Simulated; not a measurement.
All numbers below come from an electronic-structure code, DFT PBE, scalar-relativistic, plane waves, PAW. Settings: cutoff 420 eV, Γ-centred meshes spaced at most about 0.3 Å⁻¹, and about 0.25 Å⁻¹ or finer for metals (2π included), Gaussian smearing. No spin polarisation in the final relaxations.

These are static total energies at zero pressure.

Compare these two cells of BPt, each relaxed at this level.

1.

```
CELL_PARAMETERS angstrom
0.00000 2.26605 2.26605
2.26605 0.00000 2.26605
2.26605 2.26605 0.00000
ATOMIC_POSITIONS crystal
B 0.50000 0.50000 0.50000
Pt 0.00000 0.00000 0.00000
```

2.

```
CELL_PARAMETERS angstrom
3.04135 0.00000 0.00000
0.00000 3.04135 0.00000
0.00000 0.00000 2.87586
ATOMIC_POSITIONS crystal
B 0.50000 0.50000 0.50000
Pt 0.00000 0.00000 0.50000
```

Problem. Which is lower in energy, and by how much?

Solution. Cell 1 is lower, by 61 meV/atom. Cell 1 has the rock salt type, space group Fm-3m (No. 225), 11.6 Å³/atom and no gap on its mesh; cell 2 has space group P4/mmm (No. 123), 13.3 Å³/atom and no gap. Counting B atoms around Pt (those within 1.25 times the shortest such distance or 1.15 times the sum of covalent radii), cell 1 has Pt 6 and cell 2 has Pt 4. The denser one is the lower, and pressure would at first widen the difference. Even the lower one lies +0.30 eV/atom against the reference forms of the elements (uncorrected), so neither is stable at this level. Both come from invented guesses. A third cell relaxed alike, in P6_3/mmc (a Materials Project cell), lies 247 meV/atom below the lower of the two. The part of the Crystallography Open Database at hand lists BPt in space group No. 194; sharing a group (P6_3/mmc) doesn't make a cell the listed structure.

These runs have no spin–orbit coupling, which can matter for Pt. A magnetic state wasn't ruled out in cells without spin, among them Fm-3m, P4/mmm. Cells relaxed within their symmetry can be saddle points.

Time and hardware: 3 of the runs behind this (PBE cell relaxation; inputs of 2 to 4 atoms) took 26 to 70 s of wall time each, on one thread of Intel Xeon Platinum 8259CL (Skylake/Cascade Lake) or Intel Xeon Platinum 8488C (Sapphire Rapids). Launch command of the longest: `dft run input.yaml --threads 1 --pin off --max-ram 2560MiB --backend cpu --events-out ev --progress --plain --runs-dir out`. The hosts were shared with other jobs. The program was a development build.
